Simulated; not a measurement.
Strain response of In2Au

Method: DFT PBEsol, scalar-relativistic, plane waves, PAW. Settings: 420 eV cutoff, 8×8×6 k-mesh, Gaussian smearing of 0.10 eV, no spin polarisation.

The relaxed crystal:

```
In Au
1.0
     3.26999    3.26999    0.00000
    -3.26999    3.26999    0.00000
     0.00000    0.00000    6.53998
In Au
4 2
Cartesian
  -1.6350 1.6350 4.9050
  1.6350 1.6350 4.9050
  1.6350 1.6350 1.6350
  -1.6350 1.6350 1.6350
  0.0000 0.0000 0.0000
  0.0000 3.2700 3.2700
```

Deformation: c alone is stretched, the rest of the cell is held and the atoms relax, all within the symmetry that the strain leaves. Energies are extrapolated to zero smearing. Stress is positive in compression, on the Cartesian axes of the cell above. On this cell's mesh the reference holds a stress of up to 0.25 GPa.

Spin–orbit coupling is left out, which can shift energies with elements as heavy as these.

```
strain (%)  ΔE (meV/atom) a (Å) b (Å) c (Å)  σxx (GPa)  σyy (GPa)  σzz (GPa)
      -6.0           30.4  4.624  4.624  6.148       3.98       3.98       7.47
      -4.0           12.6  4.624  4.624  6.278       2.39       2.39       4.64
      -2.0              ?  4.624  4.624  6.409          ?          ?          ?
      +0.0            0.0  4.624  4.624  6.540      -0.07      -0.07      -0.25
      +2.0              ?  4.624  4.624  6.671          ?          ?          ?
      +4.0           13.1  4.624  4.624  6.802      -1.73      -1.73      -3.88
      +6.0           26.6  4.624  4.624  6.932      -2.45      -2.45      -5.28
```

Task: Fill in the row at -2.0 %.

Result: ΔE 2.7 meV/atom; σxx 1.05 GPa; σyy 1.05 GPa; σzz 2.11 GPa.

Task: Fill in the row at +2.0 %.

Result: ΔE 3.9 meV/atom; σxx -0.96 GPa; σyy -0.96 GPa; σzz -2.26 GPa.

Time and hardware: 7 of the runs behind this (PBEsol single point; inputs of 6 atoms) took 21 to 52 s of wall time each (median 45 s), on one thread (processor not recorded). The program was a development build.
